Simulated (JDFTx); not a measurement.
# ZrO2 (Fm-3m) in JDFTx: a series of runs

Aim: see how the results for ZrO2 move with the level of theory and the settings. Levels: PBE, SCAN, TASK, LDA. Tasks: single point.

Program: JDFTx 1.7.0 (patched build). These are calculated values, not measurements. Logs are shortened: lines on timing, memory, paths and dates and some standing lists are left out, and cuts for length are marked. The log counts tension as positive stress, the text compression.

### Step 1. The crystal as given

It takes space group Fm-3m (No. 225, cubic). The conventional cell has a = 5.090 Å, b = 5.090 Å, c = 5.090 Å, α = 90.00°, β = 90.00°, γ = 90.00°. Zr (site symmetry m-3m) is surrounded by 8 O at 2.20 Å. O (site symmetry -43m) is surrounded by 4 Zr at 2.20 Å.

Measurements of this composition are mostly on another form, of space group No. 14.

### Step 2. Single point, PBE, spin-orbit coupling, no magnetisation

Contents of ZrO2.in:

```
lattice \
    0.0000000000     4.8094903812     4.8094903812 \
    4.8094903812     0.0000000000     4.8094903812 \
    4.8094903812     4.8094903812     0.0000000000
coords-type Lattice
ion Zr     0.0000000000     0.0000000000     0.0000000000 1
ion O      0.7500000000     0.7500000000     0.7500000000 1
ion O      0.2500000000     0.2500000000     0.2500000000 1

ion-species pseudo/Zr.upf
ion-species pseudo/O.upf
elec-cutoff 42 336
elec-ex-corr gga-PBE
kpoint-folding 7 7 7
elec-smearing Fermi 0.0018374661
elec-n-bands 37
spintype spin-orbit
electronic-SCF nIterations 100 energyDiffThreshold 1e-08
electronic-minimize nIterations 30 energyDiffThreshold 1e-7
converge-empty-states yes
forces-output-coords Cartesian

dump-name run.$VAR
dump End Ecomponents EigStats BandEigs Kpoints Forces Stress ElecDensity
```

Potentials or basis: PseudoDojo-FR-PBE-0.4-standard.

Started as:

```console
jdftx -c 1 -i ZrO2.in -o ZrO2.out
```

Log:

```text
*************** JDFTx 1.7.0 (patched build) ***************

Input parsed successfully to the following command list (including defaults):
[... the input with its defaults ...]

---------- Setting up symmetries ----------

Found 48 point-group symmetries of the bravais lattice
Found 48 space-group symmetries with basis
Applied RMS atom displacement 0 bohrs to make symmetries exact.

---------- Initializing the Grid ----------
R =
[            0      4.80949      4.80949  ]
[      4.80949            0      4.80949  ]
[      4.80949      4.80949            0  ]
unit cell volume = 222.499
G =
[  -0.653207   0.653207   0.653207  ]
[   0.653207  -0.653207   0.653207  ]
[   0.653207   0.653207  -0.653207  ]
Minimum fftbox size, Smin = [  60  60  60  ]
Chosen fftbox size, S = [  60  60  60  ]

---------- Initializing tighter grid for wavefunction operations ----------
R =
[            0      4.80949      4.80949  ]
[      4.80949            0      4.80949  ]
[      4.80949      4.80949            0  ]
unit cell volume = 222.499
G =
[  -0.653207   0.653207   0.653207  ]
[   0.653207  -0.653207   0.653207  ]
[   0.653207   0.653207  -0.653207  ]
Minimum fftbox size, Smin = [  40  40  40  ]
Chosen fftbox size, S = [  40  40  40  ]

---------- Exchange Correlation functional ----------
Initalized PBE GGA exchange.
Initalized PBE GGA correlation.

---------- Setting up pseudopotentials ----------
Width of ionic core gaussian charges (only for fluid interactions / plotting) set to 0

Reading pseudopotential file 'pseudo/Zr.upf':
  'Zr' pseudopotential, 'PBE' functional
  Generated using ONCVPSP code by D. R. Hamann
  12 valence electrons, 6 orbitals, 10 projectors, 1001 radial grid points, with lMax = 2
    4S    l: 0   occupation:  2.0   eigenvalue: -2.002121
    4P    l: 1   occupation:  4.0   eigenvalue: -1.171746
    4P    l: 1   occupation:  2.0   eigenvalue: -1.236923
    4D    l: 2   occupation:  1.2   eigenvalue: -0.130396
    4D    l: 2   occupation:  0.8   eigenvalue: -0.135134
    5S    l: 0   occupation:  2.0   eigenvalue: -0.163131
  Core radius for overlap checks: 1.48 bohrs.

Reading pseudopotential file 'pseudo/O.upf':
  'O' pseudopotential, 'PBE' functional
  Generated using ONCVPSP code by D. R. Hamann
  6 valence electrons, 3 orbitals, 8 projectors, 936 radial grid points, with lMax = 2
    2S    l: 0   occupation:  2.0   eigenvalue: -0.880547
    2P    l: 1   occupation:  2.7   eigenvalue: -0.331401
    2P    l: 1   occupation:  1.3   eigenvalue: -0.332744
  Core radius for overlap checks: 1.39 bohrs.

Initialized 2 species with 3 total atoms.

Folded 1 k-points by 7x7x7 to 343 k-points.

---------- Setting up k-points, bands, fillings ----------
Reduced to 20 k-points under symmetry.
Computing the number of bands and number of electrons
Calculating initial fillings.
nElectrons:  24.000000   nBands: 37   nStates: 20

----- Setting up reduced wavefunction bases (one per k-point) -----
average nbasis = 2893.362 , ideal nbasis = 2892.645

---------- Setting up ewald sum ----------
Optimum gaussian width for ewald sums = 2.041649 bohr.
Real space sum over 1331 unit cells with max indices [  5  5  5  ]
Reciprocal space sum over 3375 terms with max indices [  7  7  7  ]

---------- Allocating electronic variables ----------
Initializing wave functions:  linear combination of atomic orbitals
Note: number of bands (37) exceeds available atomic orbitals (36)
Zr pseudo-atom occupations:   s ( 2 2 )  p- ( 2 )  p+ ( 4 )  d- ( 2 )  d+ ( 0 )
O pseudo-atom occupations:   s ( 2 )  p- ( 2 )  p+ ( 2 )
	FillingsUpdate:  mu: +0.642250081  nElectrons: 24.000000
LCAOMinimize: Iter:   0  F: -79.1685025202953625  |grad|_K:  6.813e-03  alpha:  1.000e+00
	FillingsUpdate:  mu: +0.607373301  nElectrons: 24.000000
LCAOMinimize: Iter:   1  F: -79.3020811823205349  |grad|_K:  5.695e-03  alpha:  1.085e-01  linmin: -3.984e-01  cgtest:  9.064e-01
LCAOMinimize: Encountered beta<0, resetting CG.
[... 22 lines of inner loops ...]
LCAOMinimize: 	Predicted alpha/alphaT>3.000000, increasing alphaT to 9.020595e-01.
	FillingsUpdate:  mu: +0.539583466  nElectrons: 24.000000
LCAOMinimize: Iter:   9  F: -79.5038477531028889  |grad|_K:  1.488e-08  alpha:  9.707e-01  linmin: -2.538e-03  cgtest:  2.409e-02
LCAOMinimize: Converged (|Delta F|<1.000000e-06 for 2 iters).

-------- Electronic minimization -----------
Will mix electronic density at each iteration.
	FillingsUpdate:  mu: +0.539583466  nElectrons: 24.000000
	FillingsUpdate:  mu: +0.529766288  nElectrons: 24.000000
SCF: Cycle:  0   F: -79.585008512632271   dF: -8.116e-02   |Residual|: 2.173e-01   |deigs|: 4.278e-02
	FillingsUpdate:  mu: +0.532773112  nElectrons: 24.000000
SCF: Cycle:  1   F: -79.613766512650159   dF: -2.876e-02   |Residual|: 4.653e-02   |deigs|: 2.531e-02
	FillingsUpdate:  mu: +0.526351369  nElectrons: 24.000000
SCF: Cycle:  2   F: -79.616966314324401   dF: -3.200e-03   |Residual|: 2.493e-02   |deigs|: 8.030e-03
	FillingsUpdate:  mu: +0.523827716  nElectrons: 24.000000
SCF: Cycle:  3   F: -79.617062291199829   dF: -9.598e-05   |Residual|: 4.519e-03   |deigs|: 3.094e-03
	FillingsUpdate:  mu: +0.524583387  nElectrons: 24.000000
SCF: Cycle:  4   F: -79.617064609771546   dF: -2.319e-06   |Residual|: 1.885e-03   |deigs|: 7.411e-04
	FillingsUpdate:  mu: +0.524530186  nElectrons: 24.000000
SCF: Cycle:  5   F: -79.617068573731530   dF: -3.964e-06   |Residual|: 6.134e-04   |deigs|: 1.930e-04
	FillingsUpdate:  mu: +0.524540150  nElectrons: 24.000000
SCF: Cycle:  6   F: -79.617068836499612   dF: -2.628e-07   |Residual|: 4.403e-04   |deigs|: 1.226e-04
	FillingsUpdate:  mu: +0.524547089  nElectrons: 24.000000
SCF: Cycle:  7   F: -79.617068972297758   dF: -1.358e-07   |Residual|: 1.348e-04   |deigs|: 3.612e-05
	FillingsUpdate:  mu: +0.524550189  nElectrons: 24.000000
SCF: Cycle:  8   F: -79.617068988826460   dF: -1.653e-08   |Residual|: 2.961e-05   |deigs|: 1.525e-05
	FillingsUpdate:  mu: +0.524555194  nElectrons: 24.000000
SCF: Cycle:  9   F: -79.617068989324210   dF: -4.977e-10   |Residual|: 2.028e-05   |deigs|: 8.558e-06
	FillingsUpdate:  mu: +0.524555340  nElectrons: 24.000000
SCF: Cycle: 10   F: -79.617068989666706   dF: -3.425e-10   |Residual|: 8.306e-06   |deigs|: 4.900e-06
SCF: Converged (|Delta E|<1.000000e-08 for 2 iters).

Setting wave functions to eigenvectors of Hamiltonian
Converging empty states (this may take a while): |deigs|: 2.875e-04

# Stress tensor in Cartesian coordinates [Eh/a0^3]:
[ -0.000115161            0            0  ]
[            0 -0.000115161            0  ]
[            0            0 -0.000115161  ]

# Ionic positions in lattice coordinates:
ion Zr   0.000000000000000   0.000000000000000   0.000000000000000 1
ion O   0.750000000000000   0.750000000000000   0.750000000000000 1
ion O   0.250000000000000   0.250000000000000   0.250000000000000 1

# Forces in Cartesian coordinates:
force Zr   0.000000000000000   0.000000000000000   0.000000000000000 1
force O   0.000000000000000  -0.000000000000000   0.000000000000000 1
force O  -0.000000000000000  -0.000000000000000   0.000000000000000 1

# Energy components:
   Eewald =      -67.5616558131758751
       EH =       13.4701289323349851
     Eloc =      -48.1004849526310423
      Enl =        0.1749387115502906
      Exc =      -18.4806230713059740
 Exc_core =        4.2877226288091084
       KE =       36.5929045747517847
-------------------------------------
     Etot =      -79.6170689896667056
       TS =        0.0000000000000023
-------------------------------------
        F =      -79.6170689896667056

IonicMinimize: Iter:   0  F: -79.617068989666706  |grad|_K:        nan
IonicMinimize: None of the convergence criteria satisfied after 0 iterations.

#--- Lowdin population analysis ---
# oxidation-state Zr +1.486
# oxidation-state O -0.698 -0.698

Dumping 'run.eigStats' ...
	eMin: -1.317040 at state 0 ( [ +0.000000 +0.000000 +0.000000 ] spin 0 )
	HOMO: +0.445966 at state 15 ( [ +0.000000 +0.428571 -0.428571 ] spin 0 )
	mu  : +0.524554
	LUMO: +0.572937 at state 0 ( [ +0.000000 +0.000000 +0.000000 ] spin 0 )
	eMax: +1.019788 at state 19 ( [ +0.142857 +0.428571 -0.285714 ] spin 0 )
	HOMO-LUMO gap: +0.126971
	Optical gap  : +0.142386 at state 0 ( [ +0.000000 +0.000000 +0.000000 ] spin 0 )
Done!
[note: mu as printed may lie anywhere between the filled and the empty levels]
```

Run time: 3.2 min. Hardware: 1 thread of Arm Neoverse V1, shared host; peak memory 0.2 GiB.

Results:

```
Free energy            : -2166.4908 eV
Pressure               : 3.4 GPa
Band gap on the k mesh : 3.46 eV, indirect (least direct gap 3.87 eV)
Loewdin charges        : Zr +1.49; O -0.70 e
```

Caveat: an odd mesh through Γ misses points on the zone boundary, where band edges often lie.

### Step 3. Single point, SCAN

Contents of ZrO2.in:

```
lattice Face-Centered Cubic 9.6189807624
coords-type Lattice
ion Zr     0.0000000000     0.0000000000     0.0000000000 1
ion O      0.7500000000     0.7500000000     0.7500000000 1
ion O      0.2500000000     0.2500000000     0.2500000000 1

ion-species pseudo/Zr.upf
ion-species pseudo/O.upf
elec-cutoff 40 320
elec-ex-corr mgga-x-scan mgga-c-scan
kpoint-folding 7 7 7
elec-smearing Fermi 0.0018374661
elec-n-bands 18
electronic-SCF nIterations 100 energyDiffThreshold 1e-09
electronic-minimize nIterations 30 energyDiffThreshold 1e-7
converge-empty-states yes
forces-output-coords Cartesian

dump-name run.$VAR
dump End Ecomponents EigStats BandEigs Kpoints Forces Stress ElecDensity KEdensity
```

Potentials or basis: SG15-PBE-1.2.

Started as:

```console
jdftx -c 1 -i ZrO2.in -o ZrO2.out
```

Wall time 3.2 min (1 thread of Arm Neoverse V1, shared host); peak memory 0.14 GiB.

It converged, with:

```yaml
Free_energy: -2167.5380 eV
Pressure: -1.4 GPa
Band_gap_on_the_k_mesh: 4.04 eV, indirect (least direct gap 4.51 eV)
```

Levels at points of the mesh, in eV from the valence-band top:
| k point | band 8 | band 9 | band 10 | band 11 | band 12 | band 13 | band 14 | band 15 | band 16 | band 17 |
| --- | --- | --- | --- | --- | --- | --- | --- | --- | --- | --- |
| (0.00, 0.00, 0.00) | -5.22 | -5.22 | -0.46 | -0.46 | -0.46 | 4.04 | 4.04 | 7.06 | 10.20 | 10.20 |

Caveat: the cutoff is short for these files and lowers the pressure by up to 1 GPa; the potentials were made for another functional, which shifts forces and pressure; an odd mesh through Γ misses points on the zone boundary, where band edges often lie.

(Continued in part 2 of 2.)
